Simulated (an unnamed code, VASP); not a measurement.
**One calculation of HgSe, two programs**

```xyz
2
Lattice="0.0000 2.9046 2.9046 2.9046 0.0000 2.9046 2.9046 2.9046 0.0000" Properties=species:S:1:pos:R:3 pbc="T T T"
Hg    0.0000    0.0000    0.0000
Se    2.9046    2.9046    2.9046
```

Change from the starting cell: strain = 0.0.

Alike in both runs: task single point; functional PBE; k mesh 8 × 8 × 8; occupations fermi-dirac, width 0.05 eV; no spin polarisation.

```csv
,VASP,unnamed code
version,VASP 6.6.1,unnamed code
potentials or method,"VASP PAW PBE potentials, release 64 (Hg, Se)",unnamed-code PAW
plane-wave cutoff (eV),520,420
valence electrons in the cell,18,36
```

The unnamed code gave:

- gap on the k mesh at the Fermi level (eV): none
- pressure (GPa): -0.4

Problem. Estimate VASP's values.

Solution. gap on the k mesh at the Fermi level (eV): none; pressure (GPa): -0.1.

A gap of «none» marks a metal or a gap that the smearing closes. The two sets of potentials don't hold the same shells in valence.

Spin-orbit coupling is left out, which matters for the levels of Hg.

Cost of the runs:

|  | VASP | unnamed code |
| --- | --- | --- |
| wall time | not given | 0.82 s |
| run on | 1 core | 2 threads |
| processor | Intel Xeon Platinum 8175M (Skylake/Cascade Lake) | Arm Neoverse V2 |
| launch command | `mpirun -np 1 vasp_std > vasp.out` | `dft run input.yaml --threads 2 --pin off --max-ram 5632MiB --backend cpu --events-out ev --progress --plain --runs-dir out` |

Each run was timed once on a shared host, so it is rough. A run may also have computed things that aren't shown. The unnamed code was a development build. These times show the scale of the cost.
